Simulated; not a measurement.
A run of the program is set up as follows.

File input.yaml:

```yaml
crystal:
  lattice:
    - [2.0056614335, 1.1579691685, 6.5458783057]
    - [-2.0056614335, 1.1579691685, 6.5458783057]
    - [0.0, -2.3159383371, 6.5458783057]
  atoms:
    - { symbol: As, position: [0.37473107, 0.37473107, 0.37473107] }
    - { symbol: As, position: [0.87515576, 0.87515576, 0.87515576] }
    - { symbol: Ga, position: [0.49987105, 0.49987105, 0.49987105] }
    - { symbol: Al, position: [0.00024112, 0.00024112, 0.00024112] }
hamiltonian:
  xc: pbesol
  pseudopotentials: { kind: paw }
kpoints:
  mp_grid: { grid: [8, 8, 8] }
scf:
  occupations: { method: fermi_dirac, width: 0.05 }
output:
  forces: true
  stress: true
  eigenvalues: true
  write_density: true
  write_potential: true
  elf: true
  volumetric_format: npy
```

Potentials or basis: built-in PAW.

Run with:

```sh
$ dft run input.yaml --threads 2 --pin off --max-ram 5632MiB --backend cpu --events-out ev --progress --plain --runs-dir out
```

Problem. What does it give for the largest force?

Solution. 0.040 eV/Å.

Problem. Predict the band gap on the k mesh.

Solution. 0.81 eV, direct.

Forces in eV/Å, atoms in the order of the input:
```
As   0.000  0.000  0.033
As   0.000  0.000 -0.040
Ga   0.000  0.000 -0.005
Al   0.000  0.000  0.012
```

Caveat: the PAW data sets come from PBE, with cores solved anew for the run's functional, which leaves a small shift of forces and pressure. A k mesh can miss the band edges.
